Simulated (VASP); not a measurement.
A run of VASP 6.6.1:

File INCAR:

```
ALGO = Normal
EDIFF = 1E-6
ENCUT = 520
GGA = PS
ISIF = 2
ISMEAR = 0
LASPH = True
LCHARG = False
LMAXMIX = 4
LREAL = False
LWAVE = False
NBANDS = 40
NELM = 100
PREC = Accurate
SIGMA = 0.02
```

The input KPOINTS:

```
k-points
0
Gamma
  6 8 4
```

The input POSCAR:

```
ZrSe3
1.0
    5.4109000000      0.0000000000      0.0000000000
    0.0000000000      3.7488000000      0.0000000000
   -1.2294209100      0.0000000000      9.3636349900
Zr Se
2 6
Direct
    0.2850000000      0.2500000000      0.6560000000
    0.7150000000      0.7500000000      0.3440000000
    0.7620000000      0.2500000000      0.5540000000
    0.2380000000      0.7500000000      0.4460000000
    0.4560000000      0.2500000000      0.1740000000
    0.5440000000      0.7500000000      0.8260000000
    0.8880000000      0.2500000000      0.1690000000
    0.1120000000      0.7500000000      0.8310000000
```

The input KPOINTS_OPT:

```
path GYHCEM1AXH1,MDZ,YD
20
line-mode
reciprocal
 0.0000000000  0.0000000000  0.0000000000  G
 0.0000000000  0.0000000000  0.5000000000  Y

 0.0000000000  0.0000000000  0.5000000000  Y
-0.4706835366  0.0000000000  0.6069449042  H

-0.4706835366  0.0000000000  0.6069449042  H
-0.5000000000  0.0000000000  0.5000000000  C

-0.5000000000  0.0000000000  0.5000000000  C
-0.5000000000  0.5000000000  0.5000000000  E

-0.5000000000  0.5000000000  0.5000000000  E
-0.5293164634  0.5000000000  0.3930550958  M1

-0.5293164634  0.5000000000  0.3930550958  M1
-0.5000000000  0.5000000000  0.0000000000  A

-0.5000000000  0.5000000000  0.0000000000  A
-0.5000000000  0.0000000000  0.0000000000  X

-0.5000000000  0.0000000000  0.0000000000  X
-0.5293164634  0.0000000000  0.3930550958  H1

-0.4706835366  0.5000000000  0.6069449042  M
 0.0000000000  0.5000000000  0.5000000000  D

 0.0000000000  0.5000000000  0.5000000000  D
 0.0000000000  0.5000000000  0.0000000000  Z

 0.0000000000  0.0000000000  0.5000000000  Y
 0.0000000000  0.5000000000  0.5000000000  D
```

Potentials or basis: VASP PAW PBE potentials, release 64 (Zr_sv, Se).

Launch:

```bash
$ cat potpaw_PBE.64/Zr_sv/POTCAR potpaw_PBE.64/Se/POTCAR > POTCAR
$ mpirun -np 1 vasp_std > vasp.out
```

Hardware: 1 thread of Intel(R) Xeon(R) Platinum 8488C (Sapphire Rapids), on a shared host.

**Question.** How long does it take, and how much memory?

**Answer.** Run time: 14 min on 1 thread of Intel(R) Xeon(R) Platinum 8488C (Sapphire Rapids), with other jobs on the host, peak memory 0.76 GiB. Counts: scf iterations 52, k points 70.
